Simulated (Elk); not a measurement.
**ZnS in Elk: the effect of functional**

ZnS:

```
CELL_PARAMETERS angstrom
0.00000 2.70200 2.70200
2.70200 0.00000 2.70200
2.70200 2.70200 0.00000
ATOMIC_POSITIONS crystal
Zn 0.75000 0.75000 0.75000
S 0.00000 0.00000 0.00000
```

Alike in all runs:

```yaml
Program: Elk 11.2.3 (patched build)
Task: band structure
Potentials_or_basis: APW+lo
rgkmax: 8
k_mesh: 9 × 9 × 9
Occupations: fermi-dirac, width 0.05 eV
Spin: no spin polarisation
```

```csv
functional,gap on the mesh (eV)
PBE,?
LDA,1.86
PBEsol,1.97
TB-mBJ,3.75
```

Task: What does the run with functional PBE give?

Result: gap on the mesh 2.11 eV.

Caveats: some core charge leaks from the spheres; this is a model potential without an energy functional, so only levels have meaning (some runs).

Timing: 4 timed runs behind this (inputs of 2 atoms) took 38 s to 3 min of wall time each, on 2 threads of Arm Neoverse V1. The hosts were shared, so the times are rough.
